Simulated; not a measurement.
Input and command of a plane-wave DFT calculation:

```yaml
crystal:
  lattice:
    - [-2.6150634384, 4.7378721332, 4.4366927626]
    - [2.6150634384, -4.7378721332, 4.4366927626]
    - [2.6150634384, 4.7378721332, -4.4366927626]
  atoms:
    - { symbol: Si, position: [0.9260046147, 0.8406338128, 0.0781146811] }
    - { symbol: Si, position: [0.7378015727, 0.1524307709, 0.5781146811] }
    - { symbol: Si, position: [0.0708937298, 0.1524307709, 0.9112068382] }
    - { symbol: Si, position: [0.2590967717, 0.8406338128, 0.4112068382] }
    - { symbol: O, position: [0.126284495, 0.8743676147, 0.2446607596] }
    - { symbol: O, position: [0.8706138494, 0.1186969691, 0.7446607596] }
    - { symbol: O, position: [0.7887416743, 0.4965322919, 0.7849532617] }
    - { symbol: O, position: [0.2081566701, -0.0034677081, 0.7043682575] }
    - { symbol: O, position: [0.2081566701, 0.4965322919, 0.2043682575] }
    - { symbol: O, position: [0.8073516076, 1.0381447894, 0.349024146] }
    - { symbol: O, position: [-0.0015508278, -0.0034677081, -0.0053392404] }
    - { symbol: O, position: [0.4984491722, -0.0034677081, 0.4946607596] }
basis:
  ecutwfc: 420
kpoints:
  mp_grid: { grid: [6, 6, 6] }
hamiltonian:
  xc: lda
scf:
  occupations: { method: gaussian, width: 0.05 }
output:
  forces: true
  stress: true
  eigenvalues: true
```

```bash
dft run input.yaml --threads 2 --pin off --max-ram 5120MiB --backend cpu --events-out ev --progress --plain --runs-dir out
```

Processor: Arm Neoverse V2, 2 threads, on a host shared with other jobs.

Problem. How long does it run, and how much memory does it take?

Solution. About 41 s on 2 threads of Arm Neoverse V2 (shared host), peak memory 0.92 GiB. 
